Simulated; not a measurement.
# Random displacements in Al2O3

Method: DFT r2SCAN, scalar-relativistic, plane waves, PAW. The runs took a 500 eV cutoff, a Γ-centred 6×6×6 mesh and Gaussian smearing (0.05 eV). No spin polarisation. Energies are free energies at this smearing, counted from the undisturbed cell; pressure is positive in compression.

The starting cell (relaxed at this level; this form isn't the usual structure):

```xyz
10
Lattice="4.3706 -2.8526 0.0261 4.3706 2.8526 0.0261 -2.1301 0.0000 4.6236" Properties=species:S:1:pos:R:3 pbc="T T T"
Al    0.2089    0.5183    2.6888
Al    6.4021   -0.5183    1.9870
Al    1.2740   -0.5183    0.3770
Al    5.3371    0.5183    4.2987
O     1.7555    0.6239    1.6297
O     3.8380    2.6167    1.1820
O     5.9206    0.6239    0.7342
O     4.8556   -0.6239    3.0460
O     2.7730   -2.6167    3.4938
O     0.6904   -0.6239    3.9415
```

The atoms are displaced (Å, in the unstrained cell):

```tsv
atom	ux	uy	uz
Al1	-0.035	0.011	-0.042
Al2	0.022	0.023	-0.004
Al3	-0.016	-0.010	0.012
Al4	0.016	-0.013	0.041
O5	0.024	-0.001	0.052
O6	-0.026	-0.025	0.006
O7	0.023	0.032	0.012
O8	0.003	0.013	-0.024
O9	0.009	0.010	-0.053
O10	-0.021	-0.039	0.002
```

Strain (Voigt, engineering shear): (-0.0242, -0.0127, -0.0389, -0.0171, -0.0213, -0.0178).

Question: What are the energy change, the stress and the forces?

Answer: ΔE = 69.2 meV/atom; stress (xx, yy, zz, yz, xz, xy; compression positive) (15.34, 13.06, 19.50, 2.85, 0.80, 2.29) GPa; gap on the mesh 5.70 eV.
```tsv
atom	Fx (eV/Å)	Fy	Fz
Al1	1.19	0.05	2.24
Al2	-1.34	-1.08	-0.51
Al3	0.69	0.01	-0.63
Al4	-0.53	1.13	-1.40
O5	0.29	-0.10	-0.36
O6	0.69	-0.92	-0.98
O7	-0.96	-0.82	0.23
O8	-0.94	-0.27	-0.17
O9	0.44	0.91	2.17
O10	0.48	1.08	-0.58
```

Cost: 1 run of about 1 core-minutes, on Intel Xeon Platinum 8488C (Sapphire Rapids) (shared hosts).